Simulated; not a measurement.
CdInGaS4: settings compared

Input:

```yaml
crystal:
  lattice:
    - [3.934268, 0.0, 0.0]
    - [-1.967134, 3.407177, 0.0]
    - [0.0, 0.0, 12.787629]
  atoms:
    - { symbol: S, position: [0.0, 0.0, 0.342] }
    - { symbol: S, position: [0.3333, 0.6667, 0.102] }
    - { symbol: Ga, position: [0.3333, 0.6667, 0.286] }
    - { symbol: In, position: [0.3333, 0.6667, 0.804] }
    - { symbol: Cd, position: [0.0, 0.0, 0.537] }
    - { symbol: S, position: [0.6667, 0.3333, 0.923] }
    - { symbol: S, position: [0.3333, 0.6667, 0.611] }
  symmetry: { tolerance: 0.0003 }
kpoints:
  mp_grid: { grid: [5, 5, 2], shift: [0, 0, 0] }
magnetization:
  spin_polarized: false
scf:
  occupations: { method: methfessel_paxton, width: 0.0573 }
hamiltonian:
  pseudopotentials: { kind: paw }
  xc: pbe
basis:
  ecutwfc: 420
output:
  forces: true
  stress: true
  eigenvalues: true
  write_density: true
  write_potential: true
  elf: true
  volumetric_format: npy
```

Launch command:

```bash
dft run input.yaml --threads 1 --pin off --max-ram 2560MiB --backend cpu --events-out ev --progress --plain --runs-dir out
```

Origin of the cell: a database entry, scaled a little.

Output of this run (shortened):

```
SCF iter   1: F=—  HF=-21244.700056 eV  Δρ=4.47e-3  dr2=1.92e-1
SCF iter   2: F=—  HF=-21244.696140 eV  S|Δr|=    0.00e0  Δρ=1.19e-3  dr2=8.38e-3
SCF iter   3: F=—  HF=-21244.695935 eV  S|Δr|=    0.00e0  Δρ=6.61e-4  dr2=1.40e-3
SCF iter   4: F=—  HF=-21244.695703 eV  S|Δr|=    0.00e0  Δρ=1.90e-4  dr2=2.19e-4
SCF iter   5: F=—  HF=-21244.695712 eV  S|Δr|=    0.00e0  Δρ=1.05e-4  dr2=3.87e-5
SCF iter   6: F=—  HF=-21244.695734 eV  S|Δr|=    0.00e0  Δρ=6.66e-5  dr2=2.65e-5
SCF iter   7: F=—  HF=-21244.695729 eV  S|Δr|=    0.00e0  Δρ=2.85e-5  dr2=3.57e-6
SCF iter   8: F=—  HF=-21244.695729 eV  S|Δr|=    0.00e0  Δρ=1.34e-5  dr2=8.86e-7
SCF iter   9: F=—  HF=-21244.695729 eV  S|Δr|=    0.00e0  Δρ=5.78e-6  dr2=2.23e-7
SCF iter  10: F=-21244.695729 eV  HF=-21244.695729 eV  S|Δr|=    0.00e0  Δρ=2.70e-6  dr2=7.18e-8
SCF 1 converged in 10 iterations: F = -21244.695729 eV  dr2 = 7.18e-8
SCF converged after 10 iterations
Stability not checked: this state was not tested for a lower state beside it, because cold or Methfessel-Paxton smearing, or corrected tetrahedra, fill the levels in a way that the test cannot read (fill_not_monotonic; […]
Free energy (F): -21244.695729 eV
Harris-Foulkes:  -21244.695729 eV  (|F-HF|=6.73e-8)
Internal energy: -21244.692289 eV  (E = F + TS)
E sigma→0 (E₀):  -21244.694869 eV
Entropy (-TS):   -0.003440 eV (-0.491 meV/atom)
Fermi energy:    7.213159 eV
--- Per-component energies (eV) ---
  E_band       = -710.316393
  E_kinetic    = 1283.561847
  E_local      = -9933.295352  (includes V_loc(G=0)·N_el)
  E_nonlocal   = 942.054743
  E_hartree    = 4498.362236
  E_xc         = -845.463960
  E_vxc        = -723.125895  (∫ρ·V_xc dr)
  E_paw        = -12629.279623  (= ΣΔE_a)
  E_vpaw       = -1276.250325  (= ΣTr[D̂ρ^β])
  E_aug_tail   = -0.000070  (compensation charges beyond the density's cutoff)
  E_ewald      = -4560.632109
  E_smearing   = -0.003440  (= −TS)
  Σ components = -21244.695729   (vs F -21244.695729, Δ=0.00e0)
--- Forces (eV/Å), atoms counted from 1 ---
  atom   1  S      0.000000     0.000000     0.691709
  atom   2  S     -0.000000     0.000000     1.714836
  atom   3  Ga     0.000000    -0.000000    -3.073175
  atom   4  In     0.000000     0.000000     2.995526
  atom   5  Cd     0.000000    -0.000000    -0.231976
  atom   6  S     -0.000000    -0.000000    -1.979952
  atom   7  S      0.000000     0.000000    -0.116919
  max |Σ_I F_I| component: 4.80e-5 eV/Å
--- Stress (GPa, compression-positive) ---
        3.094418       0.000000      -0.000000
        0.000000       3.094418      -0.000000
        0.000000      -0.000000      -2.196613
  P = ⅓ Tr σ = 1.3307 GPa (13.307 kbar)
```

The same input was run again with these changes:

1. `basis.xc_grid` default → 2; `basis.ecutwfc` 420 → "450 eV"
2. `scf.occupations.method` methfessel_paxton → cold; `scf.occupations.width` 0.0573 → 0.1; `hamiltonian.xc` pbe → revpbe
3. `scf.eigensolver.kind` default → davidson; `basis.ecutwfc` 420 → "22.0 Ry"; `scf.mixing.algorithm` default → broyden; `scf.mixing.beta` default → 0.9; `scf.mixing.ndim` default → 8
4. `kpoints.mp_grid.grid` [5, 5, 2] → [2, 2, 1]; `accuracy` default → high

```
 run        end  SCF iterations  P (GPa)  max force component (eV/Å)  moment (μB)  ΔE(σ→0) (meV/atom)
base  converged              10     1.33                       3.073            –                   0
   1  converged              10     1.33                       3.073            –               -0.45
   2  converged              10     2.74                       3.135            –                   –
   3  converged              10     1.41                       3.071            –               51.90
   4  converged              22     4.25                       2.768            –              194.41
```

Energies are compared only where functional, datasets, charge and starting cell are the same.

Not properties of the system: run 3 (too coarse or loose: `basis.ecutwfc` = "22.0 Ry"), run 4 (too coarse or loose: `kpoints.mp_grid.grid` = [2, 2, 1]).

Caveats of the base run: the database entry stands far from equilibrium and may be faulty; the k mesh is coarse if the cell is a metal.

Run 2: forces of this functional can be a tenth off on datasets made under PBE.
Run 3: the cutoff lies below the datasets' advice.

The base run ran for 11 s of wall time on 1 CPU thread(s) of a shared host, from the program's own first density.
